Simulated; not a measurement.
Input and command of a calculation (plane waves; scalar-relativistic PAW potentials unless the input names others):

```yaml
crystal:
  lattice:
    - [5.0797170108, 0.0, 0.0]
    - [-2.5398585054, 4.3991639754, 0.0]
    - [0.0, 0.0, 5.5590141059]
  atoms:
    - { symbol: Si, position: [0.5, 0.0, -0.0009368958] }
    - { symbol: Si, position: [0.5, 0.5, 0.3334844968] }
    - { symbol: Si, position: [0.0, 0.5, 0.667452399] }
    - { symbol: O, position: [0.4102265182, 0.2120017299, 0.1574853733] }
    - { symbol: O, position: [0.2144180984, 0.4124087716, 0.5109476408] }
    - { symbol: O, position: [0.7867988076, 0.2105507089, 0.8315669858] }
    - { symbol: O, position: [0.5897734818, 0.7879982701, 0.1574853733] }
    - { symbol: O, position: [0.7855819016, 0.5875912284, 0.5109476408] }
    - { symbol: O, position: [0.2132011924, 0.7894492911, 0.8315669858] }
basis:
  ecutwfc: 420
kpoints:
  mp_grid: { grid: [6, 6, 4] }
hamiltonian:
  xc: pbesol
scf:
  occupations: { method: gaussian, width: 0.05 }
  mixing: { algorithm: broyden, beta: 0.95, ndim: 1, preconditioner: none }
  max_iter: 50
output:
  forces: true
  eigenvalues: true
  stress: true
```

```bash
dft run input.yaml --threads 2 --pin off --max-ram 5120MiB --backend cpu --events-out ev --progress --plain --runs-dir out
```

Abridged log:
```
Basis set: ecut = 420 eV, 2461 PW (Γ), exchange–correlation on 72×72×80 points (8 copies of the dense FFT grid, shifted against one another)
Bands: 33, of which v1, the nominal top of the filled ones, is band 24 counted from 1 (23 counted from 0)
Symmetry: 2 space group operations
k-points: 60 of 144 (time reversal used)
SCF iter   1: F=—  HF=-5239.718435 eV  |F-HF|=—  |Δ(HF+E_count)|=         —  Δρ=1.20e-2  dr2=1.35e-1  ethr=1.77e-3  ⟨swp⟩=6.7  Hψ=10932  notcnv=0  defer=53
SCF iter   2: F=—  HF=-5239.784484 eV  |F-HF|=—  |Δ(HF+E_count)|=   6.60e-2  Δρ=1.94e-2  dr2=3.26e-1  ethr=2.81e-4  ⟨swp⟩=3.1  Hψ=4703  notcnv=0  defer=137  κ⁻¹=1.0e0(r=1)
SCF iter   3: F=—  HF=-5239.680716 eV  |F-HF|=—  |Δ(HF+E_count)|=   1.04e-1  Δρ=4.28e-4  dr2=1.41e-4  ethr=2.81e-4  ⟨swp⟩=3.0  Hψ=3903  notcnv=0  defer=137  κ⁻¹=1.0e0(r=1)
SCF iter   4: F=—  HF=-5239.680790 eV  |F-HF|=—  |Δ(HF+E_count)|=   7.33e-5  Δρ=2.51e-4  dr2=6.20e-5  ethr=2.95e-7  ⟨swp⟩=2.1  Hψ=3363  notcnv=0  defer=77  κ⁻¹=1.0e0(r=1)
automatic band count: iteration 4 solves 32 bands in place of 33: the levels show a gap, and the empty bands left out lie too high to hold charge; the band table lists the bands solved (type scf.n_extra_bands for more)
SCF iter   5: F=—  HF=-5239.680782 eV  |F-HF|=—  |Δ(HF+E_count)|=   7.74e-6  Δρ=2.33e-4  dr2=4.96e-5  ethr=1.29e-7  ⟨swp⟩=2.0  Hψ=3342  notcnv=0  defer=77  κ⁻¹=1.0e0(r=1)
SCF iter   6: F=—  HF=-5239.680773 eV  |F-HF|=—  |Δ(HF+E_count)|=   9.22e-6  Δρ=1.38e-4  dr2=1.75e-5  ethr=1.03e-7  ⟨swp⟩=2.0  Hψ=3214  notcnv=0  defer=77  κ⁻¹=1.0e0(r=1)
SCF iter   7: F=—  HF=-5239.680773 eV  |F-HF|=—  |Δ(HF+E_count)|=   6.65e-7  Δρ=1.48e-4  dr2=2.14e-5  ethr=3.64e-8  ⟨swp⟩=2.0  Hψ=3258  notcnv=0  defer=77  κ⁻¹=1.0e0(r=1)
SCF iter   8: F=—  HF=-5239.680772 eV  |F-HF|=—  |Δ(HF+E_count)|=   1.56e-6  Δρ=1.29e-4  dr2=1.61e-5  ethr=3.64e-8  ⟨swp⟩=2.0  Hψ=3283  notcnv=0  defer=77  κ⁻¹=1.0e0(r=1)
   ...
SCF iter  29: F=—  HF=-5239.680767 eV  |F-HF|=—  |Δ(HF+E_count)|=   6.11e-9  Δρ=1.99e-5  dr2=3.93e-7  ethr=7.41e-10  ⟨swp⟩=2.0  Hψ=3283  notcnv=0  defer=77  κ⁻¹=1.0e0(r=1)
SCF iter  30: F=—  HF=-5239.680767 eV  |F-HF|=—  |Δ(HF+E_count)|=   4.56e-8  Δρ=1.57e-5  dr2=2.20e-7  ethr=7.41e-10  ⟨swp⟩=2.0  Hψ=3264  notcnv=0  defer=77  κ⁻¹=1.0e0(r=1)
SCF iter  31: F=—  HF=-5239.680767 eV  |F-HF|=—  |Δ(HF+E_count)|=   4.59e-9  Δρ=1.51e-5  dr2=2.10e-7  ethr=4.59e-10  ⟨swp⟩=2.0  Hψ=3254  notcnv=0  defer=77  κ⁻¹=1.0e0(r=1)
SCF iter  32: F=—  HF=-5239.680767 eV  |F-HF|=—  |Δ(HF+E_count)|=  6.37e-11  Δρ=1.49e-5  dr2=2.21e-7  ethr=4.38e-10  ⟨swp⟩=2.0  Hψ=3281  notcnv=0  defer=77  κ⁻¹=1.0e0(r=1)
SCF iter  33: F=—  HF=-5239.680767 eV  |F-HF|=—  |Δ(HF+E_count)|=   2.19e-8  Δρ=1.23e-5  dr2=1.36e-7  ethr=4.38e-10  ⟨swp⟩=2.0  Hψ=3265  notcnv=0  defer=77  κ⁻¹=1.0e0(r=1)
SCF iter  34: F=—  HF=-5239.680767 eV  |F-HF|=—  |Δ(HF+E_count)|=   5.99e-9  Δρ=1.14e-5  dr2=1.20e-7  ethr=2.08e-10  ⟨swp⟩=10.0  Hψ=8349  notcnv=0  κ⁻¹=1.0e0(r=1)
SCF iter  35: F=—  HF=-5239.680767 eV  |F-HF|=—  |Δ(HF+E_count)|=   3.52e-9  Δρ=1.18e-5  dr2=1.38e-7  ethr=2.49e-10  ⟨swp⟩=2.0  Hψ=3281  notcnv=0  κ⁻¹=1.0e0(r=1)
SCF iter  36: F=-5239.680767 eV  HF=-5239.680767 eV  |F-HF|=7.10e-8  |Δ(HF+E_count)|=   1.49e-8  Δρ=9.40e-6  dr2=8.06e-8  ethr=2.08e-10  ⟨swp⟩=3.0  Hψ=7960  notcnv=0
SCF 1 converged in 36 iterations: F = -5239.680767 eV  dr2 = 8.06e-8
SCF converged after 36 iterations
Stability not checked: this state was not tested for a lower state beside it, because the mixer in use, unlike msr1, does not test its closes by its own steps (another_mixer; see scf.mixing.algorithm and scf.lower_state_search)
Free energy (F): -5239.680767 eV
Harris-Foulkes:  -5239.680767 eV  (|F-HF|=7.10e-8)
Internal energy: -5239.680767 eV  (E = F + TS)
E sigma→0 (E₀):  -5239.680767 eV
Fermi energy:    4.465419 eV
--- Forces (eV/Å), atoms counted from 1 ---
  atom   1  Si     0.00000000     0.00000000     0.09581058
  atom   2  Si     0.00000000     0.00000000     0.00001871
  atom   3  Si     0.00000000     0.00000000    -0.09389394
  atom   4  O      0.30194423    -0.15788934     0.42634628
  atom   5  O     -0.34491040     0.09848105    -0.50591571
  atom   6  O      0.28353601    -0.09939494     0.07860188
  atom   7  O     -0.30194423     0.15788934     0.42634628
  atom   8  O      0.34491040    -0.09848105    -0.50591571
  atom   9  O     -0.28353601     0.09939494     0.07860188
--- Stress (GPa, compression-positive) ---
       -0.534977       1.275407       0.000000
        1.275407       0.551540       0.000000
        0.000000       0.000000      -0.244839
  P = ⅓ Tr σ = -0.0761 GPa (-0.761 kbar)
```

One setting here is unusual or wrong in general: mixing far too strong (scf.mixing: not typed → {"algorithm": "broyden", "beta": 0.95, "ndim": 1, "preconditioner": "none"}). For this cell it did little harm to the result: the run converged in 36 SCF iterations (reference: 7) with an energy at zero smearing within 0.01 meV/atom of the reference's, pressure -0.08 GPa, largest force 0.620 eV/Å, gap on the mesh 5.43 eV. A reference run from the same start on usual settings converged with pressure -0.08 GPa, largest force 0.620 eV/Å, gap on the mesh 5.43 eV.

Time: 41 s on 2 threads of Arm Neoverse V1, with other jobs on the host, peak memory 0.43 GiB.